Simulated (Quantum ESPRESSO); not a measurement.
# Te2W (Pmn2_1) in Quantum ESPRESSO: reference runs, part 2 of 2

Quantum ESPRESSO 7.5.

## Step 3: Single point, PBE (atoms moved at random, drawn with an rms of 0.05 Å)

pw.in

```
&CONTROL
  calculation = 'scf'
  prefix = 'pwscf'
  outdir = './tmp'
  pseudo_dir = './pseudo'
  tprnfor = .true.
  tstress = .true.
  disk_io = 'nowf'
/
&SYSTEM
  ibrav = 0
  nat = 12
  ntyp = 2
  ecutwfc = 55
  ecutrho = 440
  nbnd = 67
  occupations = 'smearing'
  smearing = 'fd'
  degauss = 0.00367493
/
&ELECTRONS
  conv_thr = 2.4d-09
  electron_maxstep = 120
  mixing_beta = 0.5
/
ATOMIC_SPECIES
W    183.8400 W_pbe_v1.2.uspp.F.UPF
Te   127.6000 Te_pbe_v1.uspp.F.UPF
CELL_PARAMETERS angstrom
   3.4960000000    0.0000000000    0.0000000000
   0.0000000000    6.2820000000    0.0000000000
   0.0000000000    0.0000000000   14.0700000000
ATOMIC_POSITIONS crystal
W      0.0013770000    0.8991750000    0.5007810000
W      0.4929930000    0.0983600000    0.0040700000
W      0.4952280000    0.5477250000    0.5132820000
W     -0.0061830000    0.4582850000    0.0152040000
Te     0.5108430000    0.7953460000    0.3602030000
Te    -0.0025740000    0.2022470000    0.8612280000
Te     0.0045760000    0.8524430000    0.1109210000
Te     0.4905950000    0.1572640000    0.6089350000
Te     0.4914890000    0.3507680000    0.1542960000
Te     0.0007510000    0.6515890000    0.6520700000
Te     0.0052190000    0.2997510000    0.4043220000
Te     0.5038140000    0.7069870000    0.9024180000
K_POINTS automatic
8 5 2 0 0 0
```

Potentials or basis: SSSP 1.3 efficiency PBE.

The run is started by

```console
> OMP_NUM_THREADS=1 mpirun -n 2 pw.x -nk 2 -in pw.in > pw.out
```

pw.out:

```text
This program is part of the open-source Quantum ESPRESSO suite
     for quantum simulation of materials; please cite
         "P. Giannozzi et al., J. Phys.:Condens. Matter 21 395502 (2009);
         "P. Giannozzi et al., J. Phys.:Condens. Matter 29 465901 (2017);
         "P. Giannozzi et al., J. Chem. Phys. 152 154105 (2020);
     in publications or presentations arising from this work. More details at

     K-points division:     npool     =       2
     Subspace diagonalization in iterative solution of the eigenvalue problem:
     a serial algorithm will be used

     G-vector sticks info
     --------------------
     sticks:   dense  smooth     PW     G-vecs:    dense   smooth      PW
     Sum        2751    1371    403               324907   114899   17729

     Using Slab Decomposition

     bravais-lattice index     =            0
     lattice parameter (alat)  =       6.6065  a.u.
     unit-cell volume          =    2085.2592 (a.u.)^3
     number of atoms/cell      =           12
     number of atomic types    =            2
     number of electrons       =       104.00
     number of Kohn-Sham states=           67
     kinetic-energy cutoff     =      55.0000  Ry
     charge density cutoff     =     440.0000  Ry
     scf convergence threshold =      2.4E-09
     mixing beta               =       0.5000
     number of iterations used =            8  plain     mixing
     Exchange-correlation= SLA  PW   PBE  PBE
                           (   1   4   3   4   0   0   0)

     celldm(1)=   6.606483  celldm(2)=   0.000000  celldm(3)=   0.000000
     celldm(4)=   0.000000  celldm(5)=   0.000000  celldm(6)=   0.000000

     crystal axes: (cart. coord. in units of alat)
               a(1) = (   1.000000   0.000000   0.000000 )
               a(2) = (   0.000000   1.796911   0.000000 )
               a(3) = (   0.000000   0.000000   4.024600 )

     reciprocal axes: (cart. coord. in units 2 pi/alat)
               b(1) = (  1.000000  0.000000  0.000000 )
               b(2) = (  0.000000  0.556511  0.000000 )
               b(3) = (  0.000000  0.000000  0.248472 )

     PseudoPot. # 1 for W  read from file:
     W_pbe_v1.2.uspp.F.UPF
     Pseudo is Ultrasoft + core correction, Zval = 14.0
     Generated by new atomic code, or converted to UPF format
     Using radial grid of  923 points,  8 beta functions with:
                l(1) =   0
                l(2) =   0
                l(3) =   0
                l(4) =   1
                l(5) =   1
                l(6) =   2
                l(7) =   2
                l(8) =   3
     Q(r) pseudized with  6 coefficients,  rinner =    1.350   1.350   1.350
                                                       1.350   1.350   1.350
                                                       1.350

     PseudoPot. # 2 for Te read from file:
     Te_pbe_v1.uspp.F.UPF
     Pseudo is Ultrasoft + core correction, Zval =  6.0
     Generated by new atomic code, or converted to UPF format
     Using radial grid of  891 points,  5 beta functions with:
                l(1) =   0
                l(2) =   0
                l(3) =   1
                l(4) =   1
                l(5) =   2
     Q(r) pseudized with  6 coefficients,  rinner =    1.800   1.800   1.800
                                                       1.800   1.800

     atomic species   valence    mass     pseudopotential
     W                14.00   183.84000     W ( 1.00)
     Te                6.00   127.60000     Te( 1.00)

     No symmetry found

   Cartesian axes

     site n.     atom                  positions (alat units)
         1        W      tau(   1) = (   0.0013770   1.6157372   2.0154430  )
         2        W      tau(   2) = (   0.4929930   0.1767441   0.0163801  )
         3        W      tau(   3) = (   0.4952280   0.9842129   2.0657545  )
         4        W      tau(   4) = (  -0.0061830   0.8234972   0.0611900  )
         5        Te     tau(   5) = (   0.5108430   1.4291658   1.4496728  )
         6        Te     tau(   6) = (  -0.0025740   0.3634198   3.4660978  )
         7        Te     tau(   7) = (   0.0045760   1.5317640   0.4464126  )
         8        Te     tau(   8) = (   0.4905950   0.2825894   2.4507195  )
         9        Te     tau(   9) = (   0.4914890   0.6302988   0.6209796  )
        10        Te     tau(  10) = (   0.0007510   1.1708473   2.6243206  )
        11        Te     tau(  11) = (   0.0052190   0.5386258   1.6272341  )
        12        Te     tau(  12) = (   0.5038140   1.2703925   3.6318711  )

     number of k points=    42  Fermi-Dirac smearing, width (Ry)=  0.0037
                       cart. coord. in units 2pi/alat
        k(    1) = (   0.0000000   0.0000000   0.0000000), wk =   0.0250000
        k(    2) = (   0.0000000   0.0000000  -0.1242360), wk =   0.0250000
        k(    3) = (   0.0000000   0.1113021   0.0000000), wk =   0.0500000
        k(    4) = (   0.0000000   0.1113021  -0.1242360), wk =   0.0500000
        k(    5) = (   0.0000000   0.2226043   0.0000000), wk =   0.0500000
        k(    6) = (   0.0000000   0.2226043  -0.1242360), wk =   0.0500000
[... 34 lines left out ...]
        k(   41) = (  -0.3750000   0.2226043   0.0000000), wk =   0.0500000
        k(   42) = (  -0.3750000   0.2226043   0.1242360), wk =   0.0500000

     Dense  grid:   324907 G-vectors     FFT dimensions: (  45,  80, 180)

     Smooth grid:   114899 G-vectors     FFT dimensions: (  32,  60, 125)

     Initial potential from superposition of free atoms

     starting charge     103.5969, renormalised to     104.0000

     negative rho (up, down):  2.548E-01 0.000E+00
     Starting wfcs are   84 randomized atomic wfcs

     Self-consistent Calculation

     iteration #  1     ecut=    55.00 Ry     beta= 0.50
     Davidson diagonalization with overlap
     ethr =  1.00E-02,  avg # of iterations =  2.0

     Threshold (ethr) on eigenvalues was too large:
     Diagonalizing with lowered threshold

     Davidson diagonalization with overlap
     ethr =  9.03E-04,  avg # of iterations =  1.0

     negative rho (up, down):  2.659E-01 0.000E+00

     total energy              =    -848.14052085 Ry
     estimated scf accuracy    <       0.97553471 Ry

     iteration #  2     ecut=    55.00 Ry     beta= 0.50
     Davidson diagonalization with overlap
     ethr =  9.38E-04,  avg # of iterations =  3.1
[... 159 lines left out ...]
     iteration # 20     ecut=    55.00 Ry     beta= 0.50
     Davidson diagonalization with overlap
     ethr =  2.69E-12,  avg # of iterations =  2.0

     negative rho (up, down):  2.744E-01 0.000E+00

     End of self-consistent calculation

          k = 0.0000 0.0000 0.0000 ( 14301 PWs)   bands (ev):

   -63.9590 -63.9509 -63.9249 -63.9038 -28.3405 -28.3217 -28.2961 -28.2850
   -28.2262 -28.2232 -28.1059 -28.0951 -28.0920 -28.0814 -27.9158 -27.8950
    -3.2531  -3.0151  -2.1303  -1.7346  -1.1829  -1.0056  -0.9301  -0.7616
     3.8455   3.9156   4.0983   4.9647   5.0709   5.4106   5.7884   5.9049
     6.6250   7.4299   7.5065   7.5460   7.5775   7.6376   7.8109   8.1040
     8.3545   8.4126   8.7545   9.0802   9.1558   9.5319   9.7255   9.7952
     9.8863  10.1297  10.1970  10.2196  11.0544  11.2615  11.3150  11.4412
    11.4879  12.2025  12.3496  12.7046  12.8083  12.8755  13.4419  13.5329
    13.6162  13.7574  14.0269
[... 483 lines left out ...]
   -63.9468 -63.9396 -63.9336 -63.9116 -28.3877 -28.3803 -28.3699 -28.3609
   -28.1892 -28.1879 -28.1632 -28.1538 -28.0191 -28.0021 -27.9502 -27.9262
    -1.4326  -1.3664  -1.1369  -1.0876  -0.9620  -0.9342  -0.4632  -0.4537
     4.1579   4.2298   4.6567   4.6891   5.1423   5.1822   5.6405   5.6643
     6.1692   6.2211   6.4603   6.4823   6.9900   7.0253   7.2400   7.2783
     7.8671   7.9026   8.1024   8.1717   8.3091   8.3644   8.4899   8.5214
     8.9338   8.9598   9.1382   9.1795  11.1322  11.1873  11.6751  11.7070
    11.9769  12.0071  12.3864  12.4112  12.6217  12.6544  13.0357  13.0822
    13.4586  13.5194  13.7958

     the Fermi energy is    10.2564 ev

!    total energy              =    -848.59357515 Ry
     estimated scf accuracy    <          1.7E-09 Ry
     smearing contrib. (-TS)   =      -0.00166740 Ry
     internal energy E=F+TS    =    -848.59190775 Ry

     The total energy is F=E-TS. E is the sum of the following terms:
     one-electron contribution =    -404.56018592 Ry
     hartree contribution      =     240.39616839 Ry
     xc contribution           =    -280.94158202 Ry
     ewald contribution        =    -403.48630820 Ry

     convergence has been achieved in  20 iterations

     negative rho (up, down):  2.744E-01 0.000E+00

     Forces acting on atoms (cartesian axes, Ry/au):

     atom    1 type  1   force =     0.00292017    0.03651977   -0.03660997
     atom    2 type  1   force =     0.00919751   -0.00220951   -0.05444971
     atom    3 type  1   force =     0.00871345   -0.01842774    0.01733443
     atom    4 type  1   force =     0.00291113    0.00301076    0.00387634
     atom    5 type  2   force =    -0.00860015    0.02198327   -0.03009439
     atom    6 type  2   force =    -0.00195967   -0.01155321   -0.00785410
     atom    7 type  2   force =    -0.00807483   -0.00983783    0.01536790
     atom    8 type  2   force =     0.00717404   -0.01042657    0.01147705
     atom    9 type  2   force =     0.00386798    0.01987890    0.03924882
     atom   10 type  2   force =    -0.00501649   -0.01614762    0.04746963
     atom   11 type  2   force =    -0.00544093   -0.01332148   -0.01015139
     atom   12 type  2   force =    -0.00569221    0.00053127    0.00438538

     Total force =     0.117001     Total SCF correction =     0.000132

     Computing stress (Cartesian axis) and pressure

     negative rho (up, down):  2.744E-01 0.000E+00
          total   stress  (Ry/bohr**3)                   (kbar)     P=       44.30
   0.00022146   0.00001049   0.00002779           32.58        1.54        4.09
   0.00001049   0.00029601  -0.00002429            1.54       43.54       -3.57
   0.00002779  -0.00002429   0.00038600            4.09       -3.57       56.78

=------------------------------------------------------------------------------=
   JOB DONE.
=------------------------------------------------------------------------------=
```

Wall time 11 min (2 MPI ranks of Intel Xeon 6975P-C (Granite Rapids), shared host); peak memory 3 GiB.

Results:

```
Free energy            : -11545.7038 eV
Pressure               : 4.4 GPa
Largest force          : 1.421 eV/Å
Band gap on the k mesh : none (metal or under the smearing width)
```

Forces in eV/Å, atoms in the order of the input:
```
W    0.075  0.939 -0.941
W    0.236 -0.057 -1.400
W    0.224 -0.474  0.446
W    0.075  0.077  0.100
Te  -0.221  0.565 -0.774
Te  -0.050 -0.297 -0.202
Te  -0.208 -0.253  0.395
Te   0.184 -0.268  0.295
Te   0.099  0.511  1.009
Te  -0.129 -0.415  1.220
Te  -0.140 -0.343 -0.261
Te  -0.146  0.014  0.113
```

Stress tensor (GPa, compression positive):
```
 3.26  0.15  0.41
 0.15  4.35 -0.36
 0.41 -0.36  5.68
```

Spin-orbit coupling is left out, which matters for the levels of Te, W.
